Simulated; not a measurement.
# YOF: structure types compared, part 2 of 4

2 trial structures of YOF are relaxed, then compared.

DFT PBE, scalar-relativistic, plane waves, PAW. Earlier steps stand in the parts before.

**3. Coarse relaxation (candidate A)**

Contents of input.yaml:

```yaml
crystal:
  lattice:
    - [1.8985003338, 1.0960996788, 6.29667]
    - [-1.8985003338, 1.0960996788, 6.29667]
    - [0.0, -2.1921993576, 6.29667]
  atoms:
    - { symbol: "Y", position: [0.2412, 0.2412, 0.2412] }
    - { symbol: "Y", position: [0.7588, 0.7588, 0.7588] }
    - { symbol: O, position: [0.117, 0.117, 0.117] }
    - { symbol: O, position: [0.883, 0.883, 0.883] }
    - { symbol: F, position: [0.372, 0.372, 0.372] }
    - { symbol: F, position: [0.628, 0.628, 0.628] }
basis:
  ecutwfc: 420
kpoints:
  mp_grid: { grid: [6, 6, 6] }
hamiltonian:
  xc: pbe
scf:
  occupations: { method: gaussian, width: 0.1 }
  lower_state_search: "off"
output:
  forces: true
  stress: true
  eigenvalues: true
relax:
  adjacent_minimum: "off"
  f_tol: 0.04
  max_steps: 70
  cell: { stress_tol: 0.4 }
```

Launch:

```bash
> dft run input.yaml --threads 1 --pin off --max-ram 2560MiB --backend cpu --events-out ev --progress --plain --runs-dir out
```

The log of the run:

```text
Warning: RAYON_NUM_THREADS=1 ignored (pool sized by the plan → 1); use --threads N
basis.fft_grid_basis auto: the FFT boxes are laid along the combinations [[1, 0, -1], [0, 1, -1], [0, 0, 1]] of the cell's own vectors, 3.797, 3.797 and 6.667 Å long. The dense box has 27×27×45 points. Along the cell's own vectors, as sized, it would have 45×45×45, 2.78 times as many. Of the 12 symmetry operations that the crystal satisfies within crystal.symmetry.tolerance (time reversal apart; of a slab, those that keep its plane) the dense box along the cell's own vectors carries 12, and the one as laid loses 8 of those. basis.fft_grid_basis: typed keeps the cell's own vectors: state it where this run's energies or levels are differenced outside the engine with another run's, or held beside a run that keeps those vectors.
Engine: dft, aarch64-unknown-linux-gnu
Pseudopotentials: kind: paw
Pseudopotential: Y, paw, valence charge 11, recommended cutoff 420 eV (normal), Y.paw
Pseudopotential: O, paw, valence charge 6, recommended cutoff 420 eV (normal), O.paw
Pseudopotential: F, paw, valence charge 7, recommended cutoff 420 eV (normal), F.paw
Functional definition: PBE
  parameter kappa = 0.804
  parameter beta = 0.06672455060314922
  exchange = pbe_x(kappa = kappa, mu = beta*pi^2/3)
  correlation = pbe_c(beta = beta)
Crystal: 6 atoms, lattice volume = 78.618 Å³
Basis set: ecut = 420 eV, 1533 PW (Γ), FFT grids on a1−a3, a2−a3, a3, exchange–correlation on 54×54×90 points (8 copies of the dense FFT grid, shifted against one another)
Bands: 30, of which v1, the nominal top of the filled ones, is band 24 counted from 1 (23 counted from 0)
Symmetry: 12 space group operations
Space group: R-3m (ITA 166), of the structure as read, at distance tolerance 4.3e-5 Å
k-points: 32 of 216
Non-local potential: Y, projectors of the file, l = 0: 3, l = 1: 2, l = 2: 2, l = 3: 1
Non-local potential: O, projectors of the file, l = 0: 2, l = 1: 2, l = 2: 1
Non-local potential: F, projectors of the file, l = 0: 2, l = 1: 2, l = 2: 1
PAW form: soft (Blöchl's): semilocal exchange-correlation on the pseudo side does not see the compensation charge
PAW one-centre angular grid: Y, 590 points (default); XC on 64 Gauss nodes
PAW one-centre angular grid: O, 110 points (default); XC on 64 Gauss nodes
PAW one-centre angular grid: F, 110 points (default); XC on 64 Gauss nodes
Initial density: superposition of atomic densities (neutral atoms: chi_scale 0, normalization atom), corrected by the library's trained network
Initial wavefunctions: pseudopotential atomic-orbital guess
Functional: x = pbe(κ = 0.804, μ = 0.2195149727645171), c = pbe(β = 0.06672455060314922)
SCF iter   1: F=—  HF=-10461.555810 eV  |F-HF|=—  |Δ(HF+E_count)|=         —  Δρ=1.75e-3  dr2=2.95e-3  ethr=1.77e-3  ⟨swp⟩=4.6  Hψ=3883  notcnv=0
preconditioner: auto → Resta (q_TF=auto, 2.513 Å⁻¹)  ε∞=3.7  [insulator: Δε(μ)=4.924 eV  Ē_g=16.971 eV  σ=0.100 eV  W_gap=1.00  n_scr=22 (ndim 8)  ℏωp=27.8 eV  f_vac=0.058  D(μ)=0.00/eV (n_scr^D=0)  ε∞_Penn≈3.7]
SCF iter   2: F=—  HF=-10461.554638 eV  |F-HF|=—  |Δ(HF+E_count)|=   1.17e-3  Δρ=1.04e-3  dr2=6.27e-4  ethr=6.14e-6  ⟨swp⟩=2.0  Hψ=1838  notcnv=0
SCF iter   3: F=—  HF=-10461.554751 eV  |F-HF|=—  |Δ(HF+E_count)|=   1.13e-4  Δρ=4.02e-4  dr2=2.07e-4  ethr=1.31e-6  ⟨swp⟩=2.0  Hψ=1177  notcnv=0
SCF iter   4: F=—  HF=-10461.554774 eV  |F-HF|=—  |Δ(HF+E_count)|=   2.26e-5  Δρ=1.28e-4  dr2=8.63e-6  ethr=4.32e-7  ⟨swp⟩=2.2  Hψ=1465  notcnv=0
SCF iter   5: F=—  HF=-10461.554655 eV  |F-HF|=—  |Δ(HF+E_count)|=   1.19e-4  Δρ=6.84e-5  dr2=2.66e-6  ethr=1.80e-8  ⟨swp⟩=2.0  Hψ=1627  notcnv=0
SCF iter   6: F=—  HF=-10461.554655 eV  |F-HF|=—  |Δ(HF+E_count)|=   5.42e-7  Δρ=1.93e-5  dr2=2.57e-7  ethr=5.54e-9  ⟨swp⟩=2.5  Hψ=1291  notcnv=0
SCF iter   7: F=-10461.554655 eV  HF=-10461.554655 eV  |F-HF|=3.07e-8  |Δ(HF+E_count)|=   2.50e-7  Δρ=6.45e-6  dr2=3.37e-8  ethr=2.08e-10  ⟨swp⟩=8.0  Hψ=3777  notcnv=0
SCF 1 converged in 7 iterations: F = -10461.554655 eV  dr2 = 3.37e-8
relax step   1: F+E_penalty+E_count = -10461.55465538 eV  Δ(F+E_penalty+E_count) = +0.000e0 eV  max|allowed force component| = 1.000e0 eV/Å  Δτ_max = 0.0000 Å  P = +3.340 GPa  Ω = 78.618 Å³  (7 SCF iters, dr2 threshold 1.00e-7 eV, accepted)
Crystal: 6 atoms, lattice volume = 80.921 Å³
Basis set: ecut = 420 eV, 1581 PW (Γ), FFT grids on a1−a3, a2−a3, a3, exchange–correlation on 54×54×90 points (8 copies of the dense FFT grid, shifted against one another)
Initial density: handed on by an earlier stage of this run
Initial wavefunctions: those handed on with the density
iter 1 solved again at ethr=1.83e-4 eV; its pass at ethr=3.10e-3 eV (dr2=8.81e-2 eV) is discarded
SCF iter   1: F=—  HF=-10461.560629 eV  |F-HF|=—  |Δ(HF+E_count)|=         —  Δρ=1.19e-2  dr2=8.78e-2  ethr=1.83e-4  ⟨swp⟩=1.0  Hψ=5761  notcnv=0
preconditioner: auto → Resta (q_TF=auto, 2.501 Å⁻¹)  ε∞=3.6  [insulator: Δε(μ)=5.064 eV  Ē_g=16.851 eV  σ=0.100 eV  W_gap=1.00  n_scr=28 (ndim 8)  ℏωp=27.4 eV  f_vac=0.064  D(μ)=0.00/eV (n_scr^D=0)  ε∞_Penn≈3.6]
SCF iter   2: F=—  HF=-10461.543243 eV  |F-HF|=—  |Δ(HF+E_count)|=   1.74e-2  Δρ=6.31e-3  dr2=2.73e-2  ethr=1.83e-4  ⟨swp⟩=2.0  Hψ=1354  notcnv=0
SCF iter   3: F=—  HF=-10461.539490 eV  |F-HF|=—  |Δ(HF+E_count)|=   3.75e-3  Δρ=3.17e-3  dr2=7.11e-3  ethr=5.69e-5  ⟨swp⟩=2.0  Hψ=1407  notcnv=0
SCF iter   4: F=—  HF=-10461.538117 eV  |F-HF|=—  |Δ(HF+E_count)|=   1.37e-3  Δρ=6.86e-4  dr2=3.44e-4  ethr=1.48e-5  ⟨swp⟩=2.0  Hψ=1408  notcnv=0
SCF iter   5: F=—  HF=-10461.538407 eV  |F-HF|=—  |Δ(HF+E_count)|=   2.90e-4  Δρ=1.39e-4  dr2=2.02e-5  ethr=7.16e-7  ⟨swp⟩=2.3  Hψ=1444  notcnv=0
SCF iter   6: F=—  HF=-10461.538432 eV  |F-HF|=—  |Δ(HF+E_count)|=   2.51e-5  Δρ=1.14e-4  dr2=6.31e-6  ethr=4.21e-8  ⟨swp⟩=2.0  Hψ=1658  notcnv=0
SCF iter   7: F=-10461.538432 eV  HF=-10461.538432 eV  |F-HF|=4.30e-7  |Δ(HF+E_count)|=   4.03e-8  Δρ=2.56e-5  dr2=4.91e-7  ethr=1.25e-9  ⟨swp⟩=4.1  Hψ=4425  notcnv=0
SCF 2 converged in 7 iterations: F = -10461.538432 eV  dr2 = 4.91e-7
relax step   2: F+E_penalty+E_count = -10461.53843241 eV  Δ(F+E_penalty+E_count) = +1.622e-2 eV  max|allowed force component| = 1.055e0 eV/Å  Δτ_max = 0.1631 Å  P = -1.475 GPa  Ω = 80.921 Å³  energy of the carried Pulay correction = -8.336e-3 eV  (7 SCF iters, dr2 threshold 6.00e-7 eV, rejected (line search))
Crystal: 6 atoms, lattice volume = 80.321 Å³
Basis set: ecut = 420 eV, 1563 PW (Γ), FFT grids on a1−a3, a2−a3, a3, exchange–correlation on 54×54×90 points (8 copies of the dense FFT grid, shifted against one another)
iter 1 solved again at ethr=5.02e-5 eV; its pass at ethr=3.10e-3 eV (dr2=2.41e-2 eV) is discarded
SCF iter   1: F=—  HF=-10461.671658 eV  |F-HF|=—  |Δ(HF+E_count)|=         —  Δρ=6.99e-3  dr2=2.52e-2  ethr=5.02e-5  ⟨swp⟩=1.1  Hψ=5296  notcnv=0
preconditioner: auto → Resta (q_TF=auto, 2.504 Å⁻¹)  ε∞=3.6  [insulator: Δε(μ)=5.015 eV  Ē_g=16.891 eV  σ=0.100 eV  W_gap=1.00  n_scr=22 (ndim 8)  ℏωp=27.5 eV  f_vac=0.059  D(μ)=0.00/eV (n_scr^D=0)  ε∞_Penn≈3.6]
SCF iter   2: F=—  HF=-10461.666772 eV  |F-HF|=—  |Δ(HF+E_count)|=   4.89e-3  Δρ=3.40e-3  dr2=5.62e-3  ethr=5.02e-5  ⟨swp⟩=2.3  Hψ=1295  notcnv=0
SCF iter   3: F=—  HF=-10461.666161 eV  |F-HF|=—  |Δ(HF+E_count)|=   6.11e-4  Δρ=1.60e-3  dr2=1.80e-3  ethr=1.17e-5  ⟨swp⟩=2.2  Hψ=1454  notcnv=0
SCF iter   4: F=—  HF=-10461.665935 eV  |F-HF|=—  |Δ(HF+E_count)|=   2.26e-4  Δρ=3.42e-4  dr2=1.34e-4  ethr=3.75e-6  ⟨swp⟩=2.0  Hψ=1389  notcnv=0
SCF iter   5: F=—  HF=-10461.665972 eV  |F-HF|=—  |Δ(HF+E_count)|=   3.71e-5  Δρ=7.95e-5  dr2=7.18e-6  ethr=2.79e-7  ⟨swp⟩=2.7  Hψ=1528  notcnv=0
SCF iter   6: F=—  HF=-10461.666277 eV  |F-HF|=—  |Δ(HF+E_count)|=   3.05e-4  Δρ=2.63e-5  dr2=4.25e-7  ethr=1.50e-8  ⟨swp⟩=2.0  Hψ=1728  notcnv=0
SCF iter   7: F=—  HF=-10461.666277 eV  |F-HF|=—  |Δ(HF+E_count)|=   5.28e-8  Δρ=2.17e-5  dr2=2.23e-7  ethr=8.86e-10  ⟨swp⟩=2.0  Hψ=1662  notcnv=0
SCF iter   8: F=—  HF=-10461.666277 eV  |F-HF|=—  |Δ(HF+E_count)|=   1.09e-8  Δρ=4.32e-6  dr2=9.40e-9  ethr=4.65e-10  ⟨swp⟩=2.0  Hψ=1647  notcnv=0
SCF iter   9: F=-10461.666277 eV  HF=-10461.666277 eV  |F-HF|=1.00e-9  |Δ(HF+E_count)|=   1.58e-8  Δρ=6.78e-7  dr2=3.36e-10  ethr=8.00e-12  ⟨swp⟩=4.1  Hψ=3043  notcnv=0
SCF 3 converged in 9 iterations: F = -10461.666277 eV  dr2 = 3.36e-10
relax step   3: F+E_penalty+E_count = -10461.66627694 eV  Δ(F+E_penalty+E_count) = -1.116e-1 eV  max|allowed force component| = 1.332e-1 eV/Å  Δτ_max = 0.0814 Å  P = +0.067 GPa  Ω = 80.321 Å³  energy of the carried Pulay correction = -6.189e-3 eV  (9 SCF iters, accepted)
Crystal: 6 atoms, lattice volume = 80.422 Å³
iter 1 solved again at ethr=2.40e-6 eV; its pass at ethr=3.10e-3 eV (dr2=1.15e-3 eV) is discarded
SCF iter   1: F=—  HF=-10461.668534 eV  |F-HF|=—  |Δ(HF+E_count)|=         —  Δρ=1.52e-3  dr2=1.35e-3  ethr=2.40e-6  ⟨swp⟩=2.0  Hψ=4886  notcnv=0
preconditioner: auto → Resta (q_TF=auto, 2.503 Å⁻¹)  ε∞=3.6  [insulator: Δε(μ)=4.990 eV  Ē_g=16.886 eV  σ=0.100 eV  W_gap=1.00  n_scr=22 (ndim 8)  ℏωp=27.5 eV  f_vac=0.060  D(μ)=0.00/eV (n_scr^D=0)  ε∞_Penn≈3.6]
SCF iter   2: F=—  HF=-10461.668161 eV  |F-HF|=—  |Δ(HF+E_count)|=   3.73e-4  Δρ=7.43e-4  dr2=3.14e-4  ethr=2.40e-6  ⟨swp⟩=2.3  Hψ=1422  notcnv=0
SCF iter   3: F=—  HF=-10461.668347 eV  |F-HF|=—  |Δ(HF+E_count)|=   1.86e-4  Δρ=3.26e-4  dr2=6.85e-5  ethr=6.54e-7  ⟨swp⟩=2.0  Hψ=1424  notcnv=0
SCF iter   4: F=—  HF=-10461.668333 eV  |F-HF|=—  |Δ(HF+E_count)|=   1.47e-5  Δρ=6.72e-5  dr2=2.29e-6  ethr=1.43e-7  ⟨swp⟩=2.0  Hψ=1400  notcnv=0
SCF iter   5: F=-10461.668333 eV  HF=-10461.668333 eV  |F-HF|=6.15e-8  |Δ(HF+E_count)|=   3.92e-7  Δρ=1.44e-5  dr2=1.14e-7  ethr=1.25e-9  ⟨swp⟩=5.6  Hψ=4031  notcnv=0
SCF 4 converged in 5 iterations: F = -10461.668333 eV  dr2 = 1.14e-7
relax step   4: F+E_penalty+E_count = -10461.66833315 eV  Δ(F+E_penalty+E_count) = -2.056e-3 eV  max|allowed force component| = 7.704e-2 eV/Å  Δτ_max = 0.0092 Å  P = -0.152 GPa  Ω = 80.422 Å³  energy of the carried Pulay correction = -6.550e-3 eV  (5 SCF iters, dr2 threshold 6.00e-7 eV, accepted)
Crystal: 6 atoms, lattice volume = 80.331 Å³
iter 1 solved again at ethr=8.90e-7 eV; its pass at ethr=3.10e-3 eV (dr2=4.27e-4 eV) is discarded
SCF iter   1: F=—  HF=-10461.668789 eV  |F-HF|=—  |Δ(HF+E_count)|=         —  Δρ=5.89e-4  dr2=4.30e-4  ethr=8.90e-7  ⟨swp⟩=1.8  Hψ=4016  notcnv=0
preconditioner: auto → Resta (q_TF=auto, 2.504 Å⁻¹)  ε∞=3.6  [insulator: Δε(μ)=4.993 eV  Ē_g=16.890 eV  σ=0.100 eV  W_gap=1.00  n_scr=22 (ndim 8)  ℏωp=27.5 eV  f_vac=0.059  D(μ)=0.00/eV (n_scr^D=0)  ε∞_Penn≈3.6]
SCF iter   2: F=—  HF=-10461.668688 eV  |F-HF|=—  |Δ(HF+E_count)|=   1.01e-4  Δρ=2.49e-4  dr2=6.50e-5  ethr=8.90e-7  ⟨swp⟩=2.0  Hψ=1184  notcnv=0
SCF iter   3: F=—  HF=-10461.668950 eV  |F-HF|=—  |Δ(HF+E_count)|=   2.62e-4  Δρ=1.22e-4  dr2=1.56e-5  ethr=1.35e-7  ⟨swp⟩=2.0  Hψ=1524  notcnv=0
SCF iter   4: F=—  HF=-10461.668947 eV  |F-HF|=—  |Δ(HF+E_count)|=   3.46e-6  Δρ=3.10e-5  dr2=5.77e-7  ethr=3.24e-8  ⟨swp⟩=2.2  Hψ=1410  notcnv=0
SCF iter   5: F=-10461.668947 eV  HF=-10461.668947 eV  |F-HF|=1.09e-8  |Δ(HF+E_count)|=   5.10e-8  Δρ=7.62e-6  dr2=4.13e-8  ethr=7.73e-10  ⟨swp⟩=5.3  Hψ=4016  notcnv=0
SCF 5 converged in 5 iterations: F = -10461.668947 eV  dr2 = 4.13e-8
relax step   5: F+E_penalty+E_count = -10461.66894661 eV  Δ(F+E_penalty+E_count) = -6.135e-4 eV  max|allowed force component| = 1.243e-2 eV/Å  Δτ_max = 0.0029 Å  P = +0.073 GPa  Ω = 80.331 Å³  energy of the carried Pulay correction = -6.223e-3 eV  (5 SCF iters, dr2 threshold 3.71e-7 eV, accepted)
Basis set: ecut = 420 eV, 1563 PW (Γ), FFT grids on a1−a3, a2−a3, a3, exchange–correlation on 54×54×96 points (8 copies of the dense FFT grid, shifted against one another)
Initial wavefunctions: pseudopotential atomic-orbital guess (no wavefunctions were taken with the density)
iter 1 solved again at ethr=2.12e-8 eV; its pass at ethr=3.10e-3 eV (dr2=1.02e-5 eV) is discarded
SCF iter   1: F=—  HF=-10461.676123 eV  |F-HF|=—  |Δ(HF+E_count)|=         —  Δρ=2.49e-4  dr2=6.94e-6  ethr=2.12e-8  ⟨swp⟩=3.2  Hψ=6819  notcnv=0
preconditioner: auto → Resta (q_TF=auto, 2.504 Å⁻¹)  ε∞=3.6  [insulator: Δε(μ)=4.989 eV  Ē_g=16.891 eV  σ=0.100 eV  W_gap=1.00  n_scr=22 (ndim 8)  ℏωp=27.5 eV  f_vac=0.061  D(μ)=0.00/eV (n_scr^D=0)  ε∞_Penn≈3.6]
SCF iter   2: F=—  HF=-10461.676204 eV  |F-HF|=—  |Δ(HF+E_count)|=   8.12e-5  Δρ=1.12e-4  dr2=1.82e-6  ethr=1.45e-8  ⟨swp⟩=2.0  Hψ=1664  notcnv=0
SCF iter   3: F=—  HF=-10461.676228 eV  |F-HF|=—  |Δ(HF+E_count)|=   2.45e-5  Δρ=5.13e-5  dr2=2.59e-7  ethr=3.78e-9  ⟨swp⟩=2.0  Hψ=1301  notcnv=0
SCF iter   4: F=—  HF=-10461.676234 eV  |F-HF|=—  |Δ(HF+E_count)|=   5.81e-6  Δρ=9.09e-6  dr2=3.91e-8  ethr=5.39e-10  ⟨swp⟩=2.0  Hψ=1408  notcnv=0
SCF iter   5: F=-10461.676234 eV  HF=-10461.676234 eV  |F-HF|=1.89e-9  |Δ(HF+E_count)|=   8.04e-9  Δρ=1.21e-6  dr2=7.64e-10  ethr=8.00e-12  ⟨swp⟩=3.0  Hψ=3801  notcnv=0
SCF 6 converged in 5 iterations: F = -10461.676234 eV  dr2 = 7.64e-10
relax step   6: F+E_penalty+E_count = -10461.67623400 eV  Δ(F+E_penalty+E_count) = -7.287e-3 eV  max|allowed force component| = 1.245e-2 eV/Å  Δτ_max = 0.0000 Å  P = +0.243 GPa  Ω = 80.331 Å³  stress off target by 2.45e-1 GPa  SCF on the basis re-selected at this cell (its energy is not comparable with the rows above)  (5 SCF iters)
basis re-selected at this cell: Δ(F+E_penalty+E_count) = -7.287e-3 eV, ΔP = +0.170 GPa vs the last step (what re-selecting the basis moved, of the pressure what is left beyond the Pulay correction that the steps carried, after the strain that the cell walked since its last selection, with what the two solves' SCF thresholds leave and, on support functions, any second-order correction that the steps lacked; it is no measure of the basis error at this ecutwfc). The dense FFT grid was sized anew with the basis: this SCF ran on 27×27×48 points, the steps before it on 27×27×45, so part of this shift can come from that change (see relax.cell in the input reference). This SCF's stress stands 2.45e-1 GPa from its target on what of the cell is left free (relax.cell.stress_tol is 4.00e-1 GPa) and its largest allowed force component is 1.24e-2 eV/Å (relax.f_tol is 4.00e-2 eV/Å): within both
SCF converged after 5 iterations
Free energy (F): -10461.676234 eV
Harris-Foulkes:  -10461.676234 eV  (|F-HF|=1.89e-9)
Internal energy: -10461.676234 eV  (E = F + TS)
E sigma→0 (E₀):  -10461.676234 eV
Fermi energy:    10.469469 eV
--- Per-component energies (eV) ---
  E_band       = -218.724574
  E_kinetic    = 1378.585225
  E_local      = -2767.723870  (includes V_loc(G=0)·N_el)
  E_nonlocal   = 341.303544
  E_hartree    = 968.354301
  E_xc         = -658.939579
  E_vxc        = -797.675460  (∫ρ·V_xc dr)
  E_paw        = -6367.881321  (= ΣΔE_a)
  E_vpaw       = -309.931563  (= ΣTr[D̂ρ^β])
  E_aug_tail   = 0.009021  (compensation charges beyond the density's cutoff)
  E_ewald      = -3355.383555
  E_smearing   = -0.000000  (= −TS)
  E_closure    = -0.000000  (closes the sum)
  Σ components = -10461.676234   (vs F -10461.676234, Δ=0.00e0)
--- Forces (eV/Å), atoms counted from 1 ---
  atom   1  Y      0.00000000     0.00000000    -0.00410794
  atom   2  Y     -0.00000000    -0.00000000     0.00410794
  atom   3  O      0.00000000     0.00000000    -0.01244839
  atom   4  O     -0.00000000    -0.00000000     0.01244839
  atom   5  F     -0.00000000    -0.00000000     0.00272975
  atom   6  F      0.00000000     0.00000000    -0.00272975
  max |Σ_I F_I| component: 1.73e-18 eV/Å
--- Stress (GPa, compression-positive) ---
        0.245201       0.000000      -0.000000
        0.000000       0.245201       0.000000
       -0.000000       0.000000       0.239113
  P = ⅓ Tr σ = 0.2432 GPa (2.432 kbar)
--- Band table (eV; the first three rows and the last of 32) ---
  k-point 0: bands = ["-31.7971", "-31.7412", "-14.5440", "-13.6468", "-11.9571", "-11.7247", "-11.7247", "-11.6406", "-11.6406", "-11.6402", "-7.2588", "-7.0896", "3.6068", "3.7339", "3.7339", "4.5471", "4.5471", "4.6493", "6.2897", "6.4951", "6.4951", "7.0420", "7.0420", "7.8380", "13.4980", "14.1542", "14.1542", "14.7640", "14.7640", "15.5858"]
  k-point 1: bands = ["-31.7856", "-31.7368", "-14.5130", "-13.7685", "-12.2442", "-11.7988", "-11.7479", "-11.6641", "-11.6588", "-11.4173", "-7.1088", "-6.9961", "3.6017", "3.7802", "3.8800", "4.4858", "4.6770", "4.7229", "6.2536", "6.4225", "6.5560", "6.9488", "7.1766", "7.7610", "14.0368", "14.2354", "14.2594", "14.3687", "14.9632", "15.7691"]
  k-point 2: bands = ["-31.7602", "-31.7303", "-14.4456", "-14.0172", "-12.4525", "-12.0625", "-11.7936", "-11.7108", "-11.6100", "-11.3068", "-6.8191", "-6.7862", "3.6024", "3.8233", "3.8659", "4.6179", "4.7870", "5.0511", "5.8732", "6.3354", "6.7677", "7.2183", "7.4792", "7.6739", "13.7147", "14.3735", "14.4734", "15.1546", "15.2933", "16.0989"]
  k-point 31: bands = ["-31.7876", "-31.7509", "-14.5124", "-13.6423", "-12.3107", "-11.7110", "-11.7110", "-11.6547", "-11.6547", "-11.2620", "-7.2796", "-7.1649", "3.8581", "3.8581", "3.8650", "4.4240", "4.4240", "4.7546", "6.0645", "6.5990", "6.5990", "6.8781", "6.8781", "7.4802", "14.1594", "14.1594", "14.1795", "14.9018", "14.9018", "15.3635"]
--- Relaxed structure (5 steps of the walk, 4 accepted, 1 SCFs on fresh bases) ---
  F+E_penalty+E_count = -10461.67623400 eV   max|allowed force component| = 1.245e-2 eV/Å   (the final SCF, on the basis selected at the relaxed cell)
  cell:  # Å, volume = 80.3308 Å³
    - [1.9084891716045989, 1.1018667369714001, 6.366666040881502]
    - [-1.9084891716045989, 1.1018667369714001, 6.366666040881502]
    - [-4.490831078495659e-34, -2.203733473942801, 6.366666040881502]
  atoms:
    - { symbol: Y, position: [0.24085125068541696, 0.24085125068541696, 0.2408512506854169] }
    - { symbol: Y, position: [0.7591487493145832, 0.7591487493145832, 0.7591487493145832] }
    - { symbol: O, position: [0.12184520612107272, 0.12184520612107272, 0.1218452061210727] }
    - { symbol: O, position: [0.8781547938789275, 0.8781547938789275, 0.8781547938789275] }
    - { symbol: F, position: [0.37003616837084086, 0.37003616837084086, 0.37003616837084086] }
    - { symbol: F, position: [0.6299638316291591, 0.6299638316291591, 0.6299638316291591] }
```

Run time: 24 s. Hardware: 1 thread of Arm Neoverse V2, shared host; peak memory 0.38 GiB.

Relaxation path:

| step | energy from step 1 (eV/cell) | largest force component (eV/Å) | pressure (GPa) | volume (Å³) |
| --- | --- | --- | --- | --- |
| 1 | 0.0000 | 1.0004 | 3.34 | 78.62 |
| 2 | 0.0162 | 1.0549 | -1.47 | 80.92 |
| 3 | -0.1116 | 0.1332 | 0.07 | 80.32 |
| 4 | -0.1137 | 0.0770 | -0.15 | 80.42 |
| 5 | -0.1143 | 0.0124 | 0.07 | 80.33 |
| 6 | -0.1216 | 0.0124 | 0.24 | 80.33 |

Step 1 is the start. Step 6 repeats the geometry before it on a plane-wave basis chosen anew for that cell, so its energy need not be comparable with the rows above. Step 2 was tried and not accepted.

Lengths and angles in the start's conventional setting:

|  | before | after | change |
| --- | --- | --- | --- |
| a (Å) | 3.797 | 3.817 | +0.5 % |
| b (Å) | 3.797 | 3.817 | +0.5 % |
| c (Å) | 18.890 | 19.100 | +1.1 % |
| volume (Å³/atom) | 13.10 | 13.39 | +2.2 % |
| shortest distance (Å) | 2.242 | 2.273 | +1.4 % |
| space group (0.01 Å) | R-3m | R-3m | same |

The run keeps the 12 symmetry operations of the start, so it could not have lowered the symmetry.

(Continued in part 3 of 4.)
